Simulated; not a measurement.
A plane-wave DFT run (scalar-relativistic PAW potentials unless the input names others): input and command.

```yaml
crystal:
  lattice:
    - [3.8393645487, 0.0, 0.0]
    - [0.0, 3.8393645487, 0.0]
    - [0.0, 0.0, 4.7789541656]
  atoms:
    - { symbol: Ti, position: [0.5, 0.5, 0.5163978128] }
    - { symbol: Pb, position: [-0.0880477653, 0.0, 0.8993986313] }
    - { symbol: O, position: [0.5, 0.5, 0.1522907012] }
    - { symbol: O, position: [0.5, 0.0, 0.6274995291] }
    - { symbol: O, position: [0.0, 0.5, 0.6274995291] }
basis:
  ecutwfc: 420
kpoints:
  mp_grid: { grid: [8, 8, 6] }
hamiltonian:
  xc: pbe
scf:
  occupations: { method: fixed }
  max_iter: 50
output:
  forces: true
  eigenvalues: true
  stress: true
```

```bash
dft run input.yaml --threads 1 --pin off --max-ram 2560MiB --backend cpu --events-out ev --progress --plain --runs-dir out
```

Abridged log:
```
Pseudopotentials: kind: paw
Pseudopotential: Ti, paw, valence charge 12, recommended cutoff 420 eV (normal)
Pseudopotential: Pb, paw, valence charge 14, recommended cutoff 420 eV (normal)
Pseudopotential: O, paw, valence charge 6, recommended cutoff 420 eV (normal)
Functional definition: PBE
Crystal: 5 atoms, lattice volume = 70.445 Å³
Basis set: ecut = 420 eV, 1383 PW (Γ), exchange–correlation on 54×54×64 points (8 copies of the dense FFT grid, shifted against one another)
Bands: 27, of which v1, the nominal top of the filled ones, is band 22 counted from 1 (21 counted from 0)
Symmetry: 2 space group operations
Space group: Pm (ITA 6), of the structure as read, at distance tolerance 4.1e-5 Å
k-points: 130 of 384 (time reversal used)
Initial density: superposition of atomic densities (neutral atoms: chi_scale 0, normalization atom), corrected by the library's trained network
Initial wavefunctions: pseudopotential atomic-orbital guess
Functional: x = pbe(κ = 0.804, μ = 0.21951497), c = pbe(β = 0.06672455)
SCF iter   1: F=—  HF=-16111.778009 eV  |F-HF|=—  |Δ(HF+E_count)|=         —  Δρ=3.15e-3  dr2=7.83e-3  ethr=1.77e-3  ⟨swp⟩=5.0  Hψ=14315  notcnv=0  defer=339
SCF iter   2: F=—  HF=-16111.777055 eV  |F-HF|=—  |Δ(HF+E_count)|=   9.54e-4  Δρ=1.54e-3  dr2=1.38e-3  ethr=1.78e-5  ⟨swp⟩=3.2  Hψ=6520  notcnv=0  defer=390
SCF iter   3: F=—  HF=-16111.777248 eV  |F-HF|=—  |Δ(HF+E_count)|=   1.92e-4  Δρ=7.69e-4  dr2=5.01e-4  ethr=3.14e-6  ⟨swp⟩=2.0  Hψ=5225  notcnv=0  defer=260
automatic band count: iteration 3 solves 26 bands in place of 27: the levels show a gap, and the empty bands left out lie too high to hold charge; the band table lists the bands solved (type scf.n_extra_bands for more)
SCF iter   4: F=—  HF=-16111.777323 eV  |F-HF|=—  |Δ(HF+E_count)|=   7.52e-5  Δρ=2.88e-4  dr2=8.84e-5  ethr=1.14e-6  ⟨swp⟩=2.0  Hψ=4760  notcnv=0  defer=258
SCF iter   5: F=—  HF=-16111.777351 eV  |F-HF|=—  |Δ(HF+E_count)|=   2.77e-5  Δρ=1.59e-4  dr2=1.90e-5  ethr=2.01e-7  ⟨swp⟩=2.0  Hψ=4688  notcnv=0  defer=255
SCF iter   6: F=—  HF=-16111.777356 eV  |F-HF|=—  |Δ(HF+E_count)|=   5.35e-6  Δρ=1.47e-4  dr2=1.77e-5  ethr=4.31e-8  ⟨swp⟩=2.0  Hψ=5453  notcnv=0  defer=248
SCF iter   7: F=—  HF=-16111.777356 eV  |F-HF|=—  |Δ(HF+E_count)|=   2.36e-7  Δρ=5.45e-5  dr2=2.43e-6  ethr=4.01e-8  ⟨swp⟩=1.7  Hψ=3530  notcnv=0  defer=251
SCF iter   8: F=—  HF=-16111.777356 eV  |F-HF|=—  |Δ(HF+E_count)|=   4.94e-7  Δρ=2.49e-5  dr2=4.23e-7  ethr=5.52e-9  ⟨swp⟩=2.0  Hψ=4614  notcnv=0  defer=252
SCF iter   9: F=-16111.777356 eV  HF=-16111.777356 eV  |F-HF|=8.49e-9  |Δ(HF+E_count)|=   2.31e-8  Δρ=4.41e-6  dr2=1.35e-8  ethr=2.27e-10  ⟨swp⟩=8.3  Hψ=17831  notcnv=0
SCF 1 converged in 9 iterations: F = -16111.777356 eV  dr2 = 1.35e-8
SCF converged after 9 iterations
Free energy (F): -16111.777356 eV
Harris-Foulkes:  -16111.777356 eV  (|F-HF|=8.49e-9)
Internal energy: -16111.777356 eV  (E = F + TS)
E sigma→0 (E₀):  -16111.777356 eV
Fermi energy:    9.154629 eV
--- Forces (eV/Å), atoms counted from 1 ---
  atom   1  Ti    -0.63442653     0.00000000    -2.11615966
  atom   2  Pb     2.84549244     0.00000000     4.10766730
  atom   3  O      0.04466400     0.00000000     0.84341971
  atom   4  O     -2.00160578     0.00000000    -2.03717768
  atom   5  O     -0.25412994     0.00000000    -0.79774680
--- Stress (GPa, compression-positive) ---
       12.485359       0.000000       8.802311
        0.000000       9.885070       0.000000
        8.802311       0.000000       8.951407
  P = ⅓ Tr σ = 10.4406 GPa (104.406 kbar)
```

One setting here is unusual or wrong in general: fixed occupations typed without regard to the gap (scf.occupations: {"method": "gaussian", "width": 0.05} → {"method": "fixed"}). For this cell it did little harm to the result: the run converged in 9 SCF iterations (reference: 9) with an energy at zero smearing within 0.01 meV/atom of the reference's, pressure 10.44 GPa, largest force 4.997 eV/Å, gap on the mesh 1.29 eV. A reference run from the same start on usual settings converged with pressure 10.44 GPa, largest force 4.997 eV/Å, gap on the mesh 1.29 eV.

Time: 25 s on 1 thread of AMD EPYC 7R43 64-Core Processor (Zen 3) (shared host), peak memory 0.5 GiB.